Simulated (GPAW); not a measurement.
Crystal: FeO (Wuestite).

```
Fe O
1.0
     0.00000    2.15540    2.15540
     2.15540    0.00000    2.15540
     2.15540    2.15540    0.00000
Fe O
1 1
Cartesian
  0.0000 0.0000 0.0000
  2.1554 2.1554 2.1554
```

```yaml
Program: GPAW 26.7.0
Task: relaxation of cell and atoms
Functional: RPBE
Potentials_or_basis: the program's PAW data sets (release 1.2.1) made for this functional
Cutoff: 800 eV
Basis: pw
k_mesh: 11 × 11 × 11
Occupations: fermi-dirac, width 0.05 eV
Spin: collinear spin, ferromagnetic start
Starting_moments: "[3.0, 0.0] μB"
```

At the start: pressure 6.7 GPa; volume 10.01 Å³/atom.

Task: How do energy, volume and symmetry change on relaxing?

Result: Over 12 steps the energy falls by 8.7 meV/atom and the volume is 10.38 Å³/atom (+3.7 %); space group Fm-3m (No. 225, to 0.05 Å); moment 4.00 μB per cell.

Step by step:
```
step  energy change (eV)  largest force (eV/Å)  pressure (GPa)  volume (Å³)
   1              0.0000                0.0000            6.72        20.03
   2             -0.0053                0.0000            5.46        20.15
   3             -0.0123                0.0000            3.25        20.39
   4             -0.0169                0.0000            0.61        20.68
   5             -0.0165                0.0000           -1.97        21.00
   6             -0.0166                0.0000           -1.89        20.99
   7             -0.0168                0.0000           -1.73        20.97
   8             -0.0170                0.0000           -1.50        20.94
   9             -0.0172                0.0000           -1.21        20.90
  10             -0.0173                0.0000           -0.87        20.86
  11             -0.0174                0.0000           -0.49        20.81
  12             -0.0173                0.0000           -0.08        20.77
```

Final structure:
```
CELL_PARAMETERS angstrom
0.00000 2.18158 2.18158
2.18158 0.00000 2.18158
2.18158 2.18158 0.00000
ATOMIC_POSITIONS crystal
Fe 0.00000 0.00000 0.00000
O 0.50000 0.50000 0.50000
```

Caveat: each step starts from the last one's moments, so a moment once lost doesn't come back; the real-space grid changes only in steps as the cell moves; a cell with one magnetic atom can't hold antiferromagnetic order, which such compounds often take.

The RPBE cell relaxation behind this (2 atoms in its input) needed 5.4 min of wall time on one thread of Intel Xeon Platinum 8488C (Sapphire Rapids). The host was shared, so the time is rough.
